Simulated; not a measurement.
# ThPt2B2C (ThB2Pt2C-type): zero-pressure volume and bulk modulus with r²SCAN + rVV10

An exercise on one series of results from a longer session: the logs are not shown, and one member is left open.

Computed with an electronic-structure code (DFT r²SCAN + rVV10, scalar-relativistic, plane waves, PAW, unless a step's input says otherwise).

14 further runs of the same task are left out: 1 that didn't finish, 13 set aside as unsound or not needed.

## The structure to begin with

The structure is tetragonal, space group I4/mmm (No. 139). Conventional cell: a = 3.838 Å, b = 3.838 Å, c = 10.941 Å, α = 90.00°, β = 90.00°, γ = 90.00°. B (site symmetry 4mm) has 1 C at 1.49 Å as nearest neighbours. C (site symmetry 4/mmm) has 2 B at 1.49 Å as nearest neighbours. Pt (site symmetry -4m2) has 4 B at 2.29 Å as nearest neighbours. Th (site symmetry 4/mmm) has 4 C at 2.71 Å and 8 B at 3.10 Å as nearest neighbours.

Structure file:

```
CELL_PARAMETERS angstrom
-1.91916 1.91916 5.47029
1.91916 -1.91916 5.47029
1.91916 1.91916 -5.47029
ATOMIC_POSITIONS crystal
B 0.63635 0.63635 0.00000
B 0.36365 0.36365 0.00000
C 0.50000 0.50000 0.00000
Pt 0.25000 0.75000 0.50000
Pt 0.75000 0.25000 0.50000
Th 0.00000 0.00000 0.00000
```

This cell comes from an earlier session at PBE: 13.432 Å³/atom at 0.01 GPa, on a 8×8×8 mesh, a metal on this mesh.

The first run:

input.yaml reads:

```yaml
crystal:
  lattice:
    - [-1.9191582498, 1.9191582498, 5.4702942893]
    - [1.9191582498, -1.9191582498, 5.4702942893]
    - [1.9191582498, 1.9191582498, -5.4702942893]
  atoms:
    - { symbol: B, position: [0.6363526756, 0.6363526756, 0.0] }
    - { symbol: B, position: [0.3636473244, 0.3636473244, 0.0] }
    - { symbol: C, position: [0.5, 0.5, 0.0] }
    - { symbol: Pt, position: [0.25, 0.75, 0.5] }
    - { symbol: Pt, position: [0.75, 0.25, 0.5] }
    - { symbol: Th, position: [0.0, 0.0, 0.0] }
basis:
  ecutwfc: 500
  ecutrho_ratio: 4
kpoints:
  mp_grid: { grid: [8, 8, 8] }
hamiltonian:
  xc: r2scan
  dispersion: rvv10
scf:
  occupations: { method: gaussian, width: 0.05 }
output:
  forces: true
  stress: true
  eigenvalues: true
relax:
  f_tol: 0.02
  max_steps: 40
  cell: { stress_tol: 0.2, fix: [volume] }
```

The run is started by

```bash
dft run input.yaml --threads 8 --pin off --max-ram 12288MiB --backend cpu --events-out ev --progress --plain --runs-dir out
```

Among the steps run: At the given cell; Stepping to 13.110 Å³/atom; Stepping to 13.220 Å³/atom; Volume × 0.98 of the new zero; Volume × 1.02 of the new zero; Volume × 1.04 of the new zero; Volume × 1.06 of the new zero.

One table of the session follows, with a row left open; its other results are not shown here.

It belongs to the step «Energy and pressure against volume». 

```
volume (Å³/atom)  energy (meV/atom)  pressure (GPa)
          12.955               4.00            4.93
          13.220               0.00            0.00
          13.484               3.75           -4.43
          13.748                  ?               ?
          14.013              31.18          -11.93
```

**Question.** Estimate the row for volume (Å³/atom) = 13.748.

Worked estimate for «energy (meV/atom)». A straight line through the neighbours (13.484, 3.75) and (14.013, 31.18) gives 3.75 + (31.18 − 3.75) × (13.748 − 13.484) / (14.013 − 13.484) = 17.44; a parabola fitted to 3 rows on both sides gives 14.12.

As computed: energy (meV/atom): 14.39; pressure (GPa): -8.38. In «energy (meV/atom)» the line misses by +3.05 and the parabola by -0.27.

Time and hardware: 8 of the runs behind this (inputs of 6 atoms) took 3.8 to 16 s of wall time each (median 14 s), on 8 threads of Arm Neoverse V2. Of these: PBE fixed-volume relaxation, 3.8 s. The hosts were shared, and the program was a development build.
